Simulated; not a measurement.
## A film clamped to a substrate in MgCl$_{2}$

Theory: DFT PBE+D3(BJ), scalar-relativistic, plane waves, PAW. Cutoff 420 eV, Γ-centred 9×9×4 k-points, Gaussian smearing of 0.05 eV. No spin polarisation. Energies are free energies at this smearing, counted from the undisturbed cell; pressure is positive in compression.

Reference structure (as given, not relaxed at this level; it stands at -0.2 GPa; this form isn't the usual structure):

```yaml
crystal:
  lattice:
    - [3.64100, 0.00000, 0.00000]
    - [-1.82050, 3.15320, 0.00000]
    - [0.00000, 0.00000, 5.92700]
  atoms:
    - { symbol: Mg, position: [0.00000, 0.00000, 0.00000] }
    - { symbol: Cl, position: [0.33333, 0.66667, 0.23000] }
    - { symbol: Cl, position: [0.66667, 0.33333, 0.77000] }
```

The cell (3 atoms, V0 = 68.05 Å³) is strained by p along both x and y and by q along z, fractional coordinates fixed. τp = (1/V0) ∂E/∂p = (σxx + σyy)(1 + p)(1 + q) and τq = (1/V0) ∂E/∂q = σzz(1 + p)², with tension positive.

```csv
p,q,ΔE (meV/atom),τp (GPa),τq (GPa)
0.000,0.000,0.00,0.58,-0.12
-0.030,0.000,13.14,-7.05,-2.19
0.030,0.000,15.86,6.66,1.56
0.000,-0.030,4.80,-1.43,-2.17
0.000,0.030,3.52,2.30,1.75
```

Get the second derivatives of the energy density.

Central differences give A = ∂τp/∂p = 228 GPa (C11 + C22 + 2 C12), C = ∂τq/∂q = 65 GPa (C33) and the cross term B = ∂τq/∂p = 62 GPa (C13 + C23); ∂τp/∂q = 62 GPa must equal B, and any difference shows higher-order terms. Steps this large leave an error of some per cent of A or C in all of these, which can swamp a small B. The ions are clamped.

A film of this crystal grows with z along the normal on a substrate that imposes p. How does its thickness respond, and what does the misfit cost?

Count p and q from the stress-free cell. A free surface needs τq = 0, so q = −(B/C) p = -0.96 p. The energy density left is (A − B²/C) p²/2 = M p², with the biaxial modulus M = 84 GPa; a misfit of 1 % costs 1.20 meV/atom, against 1.62 meV/atom if the thickness were held.

Forces appear on the atoms along this scan, and letting them relax would lower the energy and soften the response.

Time and hardware: 14 of the runs behind this (PBE+D3(BJ) single point; inputs of 3 atoms) took 1.7 to 2.5 s of wall time each (median 1.9 s), on one thread (processor not recorded). The program was a development build.
